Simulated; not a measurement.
Lattice vibrations of SnF3 at Γ

Theory: DFT PBE, scalar-relativistic, plane waves, PAW. Cutoff 420 eV, 6×6×6 k-points (Γ-centred), fixed occupations. No spin polarisation. Phonons by linear response, acoustic sum rule imposed.

Relaxed structure:
```
Sn F
1.0
     0.00000    4.40150    4.40150
     4.40150    0.00000    4.40150
     4.40150    4.40150    0.00000
Sn F
2 6
Direct
  0.00000 0.00000 0.00000
  0.50000 0.50000 0.50000
  0.72796 0.27204 0.27204
  0.27204 0.72796 0.27204
  0.27204 0.72796 0.72796
  0.72796 0.27204 0.72796
  0.27204 0.27204 0.72796
  0.72796 0.72796 0.27204
```

It was relaxed at this level from a measured cell (COD). Spin–orbit coupling is left out, which matters for heavy elements.

Q: Is this structure stable against zone-centre distortions?

A: No: 3 of the 21 optical modes are imaginary.

Q: List the optical modes at Γ without the LO field (i marks imaginary ones).

A:
| frequency (cm⁻¹) | degeneracy | IR intensity of the level ((D/Å)²/amu) |
| --- | --- | --- |
| 19i | 3 | 0.00 |
| 105 | 3 | 15.36 |
| 122 | 3 | 0.00 |
| 207 | 3 | 0.00 |
| 214 | 3 | 1.12 |
| 412 | 2 | 0.00 |
| 451 | 3 | 51.70 |
| 522 | 1 | 0.00 |

Run time: the PBE phonon run behind this needed 5.7 min (wall time) on one thread of AMD EPYC 7R43 (Zen 3), with a peak memory of 2 GiB. The command was `dft run input.yaml --threads 1 --pin off --max-ram 2560MiB --backend cpu --events-out ev --progress --plain --runs-dir out`. The host was shared, and the program was a development build.
